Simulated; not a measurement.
**SiO2 with arsenic replacing O — gradients around a point defect**

Defect: arsenic replacing O, cell charge -1, 54 atoms; a supercell of SiO2 (quartz type, P3_221) built from a refined structure from the COD, with the ions relaxed around the defect (PBE).

```
CELL_PARAMETERS angstrom
7.37454 4.25769 0.00000
-7.37454 4.25769 0.00000
0.00000 0.00000 10.81680
ATOMIC_POSITIONS crystal
Si 0.14669 0.81495 0.32992
Si 0.15791 0.85210 0.83077
Si 0.48831 0.50835 0.33027
Si 0.49500 0.51986 0.83921
Si 0.80808 0.18059 0.33777
Si 0.83894 0.16913 0.82742
Si 0.14655 0.31692 0.17238
Si 0.17610 0.31721 0.67702
Si 0.48100 0.97640 0.17100
Si 0.49332 0.97527 0.66092
Si 0.80514 0.61387 0.15801
Si 0.82443 0.65027 0.66685
Si 0.34789 0.18208 0.00168
Si 0.37449 0.19598 0.50524
Si 0.70239 0.85432 0.00822
Si 0.68081 0.83838 0.49494
Si 0.01723 0.50727 0.98841
Si 0.02704 0.50746 0.50685
As 0.14564 0.06449 0.37497
O 0.22895 0.05106 0.88875
O 0.57473 0.71864 0.37465
O 0.57524 0.72019 0.89871
O 0.88624 0.37625 0.40220
O 0.91966 0.37805 0.86927
O 0.28698 0.82107 0.22175
O 0.29384 0.85912 0.72303
O 0.59991 0.49578 0.21125
O 0.62814 0.52339 0.73038
O 0.93792 0.19812 0.22153
O 0.97636 0.16350 0.72571
O 0.46552 0.10155 0.06360
O 0.50247 0.11305 0.55388
O 0.82614 0.78120 0.07181
O 0.80865 0.76884 0.55600
O 0.14545 0.45352 0.06533
O 0.14787 0.42594 0.56404
O 0.20833 0.19175 0.09749
O 0.29437 0.22572 0.63807
O 0.57499 0.86818 0.11242
O 0.54129 0.82796 0.60262
O 0.84910 0.48455 0.07242
O 0.90519 0.52592 0.61600
O 0.28656 0.45017 0.27829
O 0.29292 0.46036 0.78767
O 0.60786 0.11142 0.28061
O 0.63817 0.09183 0.76974
O 0.94274 0.68522 0.27200
O 0.95881 0.78591 0.77327
O 0.50995 0.40450 0.45027
O 0.48678 0.38099 0.94524
O 0.79535 0.04594 0.44818
O 0.83354 0.05172 0.94731
O 0.16825 0.69960 0.44516
O 0.14473 0.71407 0.93954
```

Sites (sets of like atoms) are named by element and the number of their first atom in this list.

The defect sits at fractional position (0.1456, 0.0645, 0.3750).

Level of theory: DFT, PBE, plane waves and PAW, scalar-relativistic, 420 eV cutoff, Γ-centred 3×3×2 k-points, Fermi–Dirac smearing 0.01 eV, cell charge -1.

Conventions: |V_zz| ≥ |V_yy| ≥ |V_xx|, η = (V_xx − V_yy)/V_zz, C_Q = eQV_zz/h.

Moments used: Q(75As) = 311.0 mb; Q(17O) = -25.58 mb. A dash for C_Q marks nuclei without such a moment.

The last gradient column comes from a run on the pure host: its own cell of 9 atoms at the same lattice, PBE, 6×6×5 k-points, ions relaxed with PBE. Small differences can come from the two k-meshes.

(1) List the sites by distance from the defect with their parameters.

Answers

(1) The run is not spin-polarised.

```csv
site,atoms alike,distance (Å),V_zz (10²¹ V/m²),η,C_Q (MHz),V_zz (η) in the pure host
As,1,0.00,-20.3,0.30,-153,O 9.35 (0.25)
Si1,1,2.18,-3.76,0.46,–,0.67 (0.59)
Si14,1,2.20,-3.80,0.31,–,0.67 (0.59)
O47,1,3.01,9.36,0.20,-5.79,9.35 (0.25)
O51,1,3.01,9.62,0.24,-5.95,9.35 (0.25)
O29,1,3.03,9.75,0.30,-6.03,9.35 (0.25)
O43,1,3.06,9.78,0.34,-6.05,9.35 (0.25)
Si7,1,3.07,1.59,0.27,–,0.67 (0.59)
O49,1,3.11,8.65,0.33,-5.35,9.35 (0.25)
O38,1,3.14,8.49,0.47,-5.25,9.35 (0.25)
O37,1,3.14,10.11,0.25,-6.25,9.35 (0.25)
O53,1,3.30,8.49,0.40,-5.25,9.35 (0.25)
Si4,1,6.13,-0.66,0.57,–,0.67 (0.59)
O24,1,6.68,9.12,0.34,-5.64,9.35 (0.25)
```

The nearest sites are listed, then the nearest (where missing) and the farthest of each element: 14 of 54 sites, with |V_zz| up to 9.82 on the others.

Against the pure host, among the host's own atoms, the gradient tensor moves most on Si1 at 2.18 Å, by 4.07 along its most changed direction (V_zz from 0.67 to -3.76); on O24, the farthest listed (6.68 Å), it moves by 1.24. On Si14 and Si4 the largest value lies along another axis than in the host, so the two V_zz can't be compared directly.

The impurity has 2 Si at 2.18–2.20 Å, angle 102°. It stands 0.8 Å off the host's site.

The defect repeats with the cell of 54 atoms, so it feels its images. Si4 and O24 lie about as near to a second image as to the first, so V_zz and η there (zeros too) aren't those beside a lone defect. A uniform background compensates the cell's charge.

Run times: of two timed runs behind this (inputs of 9 to 54 atoms), the shorter needed 52 s of wall time and the longer 8.4 min, on 1 to 4 threads of Arm Neoverse V1 or Arm Neoverse V2. Launch command of the longer: `dft run input.yaml --threads 4 --pin off --max-ram 8192MiB --backend cpu --events-out ev --progress --plain --runs-dir out`. The machines were shared with other jobs. The program was a development build.
